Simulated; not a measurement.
Clean, relaxed (100) surface of BP, space group F-43m (No. 216) (top face towards +c; atoms held fixed, by place in the list: 1, 2, 3, 4):

```yaml
crystal:
  lattice:
    - [3.20781, 0.00000, 0.00000]
    - [0.00000, 3.20781, 0.00000]
    - [0.00000, 0.00000, 24.93893]
  atoms:
    - { symbol: P, position: [0.00000, 0.50000, 0.34083] }
    - { symbol: B, position: [0.50000, 0.50000, 0.38631] }
    - { symbol: P, position: [0.50000, 0.00000, 0.43179] }
    - { symbol: B, position: [0.00000, 0.00000, 0.47726] }
    - { symbol: P, position: [0.00000, 0.50000, 0.52281] }
    - { symbol: B, position: [0.50000, 0.50000, 0.56760] }
    - { symbol: P, position: [0.50000, 0.00000, 0.61475] }
    - { symbol: B, position: [0.00000, 0.00000, 0.65207] }
```

All numbers below come from an electronic-structure code, DFT r2SCAN, scalar-relativistic, plane waves, PAW. Settings: cutoff 500 eV, Γ-centred mesh 8×8×1 on the computed 8-atom cell, Gaussian smearing of 0.05 eV; no spin polarisation. A dipole correction removes the field between periodic images along c.

With the adsorbate the run is spin-polarised, so any moments that the slab's own atoms take up count into E_ads.

Cu (atom) is adsorbed on the top face, one adsorbate per 10.3 Å², and relaxed from 3 starting sites (fractions of a and b). E_ads counts from the clean slab and the free adsorbate (spin-polarised where it has unpaired electrons); negative means bound. Heights count from the highest slab atom after relaxation. Δφ is the top face's. Δp counts per cell along +c. Bonded neighbours lie within 1.25 times the sum of covalent radii (1.35 for H) and, on that scale, within 12 % of the closest. With the adsorbate the cell is lengthened along c to keep the vacuum.

| start | ends at | E_ads (eV) | height (Å) | shortest contact | Δφ (eV) | Δp (e·Å) |
| --- | --- | --- | --- | --- | --- | --- |
| top (B) at (0.00, 0.00) | (0.00, 0.00), 1 bonded neighbour (B) | -3.93 | 1.89 | Cu–B 1.89 Å | -2.45 | +0.141 |
| hollow (P-B) at (0.75, 0.50) | (0.00, 0.50), 2 bonded neighbours (B) | -5.01 | 1.21 | Cu–B 2.01 Å | -1.46 | +0.082 |
| bridge (B-B) at (0.00, 0.50) | (0.00, 0.50), 2 bonded neighbours (B) | -5.01 | 1.21 | Cu–B 2.01 Å | -1.46 | +0.082 |

Among the sites tried, the lowest end comes from the bridge (B-B) at (0.00, 0.50) start; the hollow (P-B) at (0.75, 0.50) start ended within 0.02 eV of it, though not always at the same place; other sites may lie lower.

Each end is the local minimum or symmetric point that its start leads to. The slab is only 7.9 Å thick, so the energies aren't converged with thickness.

Wall-clock times, where recorded: r2SCAN cell relaxation (2 atoms), 14 s on 2 threads; r2SCAN relaxation (4 runs, 8 to 9 atoms), 2.2 to 8.3 min each on 2 threads; r2SCAN single point, 8 min on 4 threads. They ran on various AMD EPYC, Arm Neoverse and Intel Xeon processors (where recorded). Launch command of the longest: `dft run input.yaml --threads 2 --pin off --max-ram 5120MiB --backend cpu --events-out ev --progress --plain --runs-dir out`. The times give a sense of scale, and aren't a controlled comparison. Some hosts were shared, and the program was a development build.
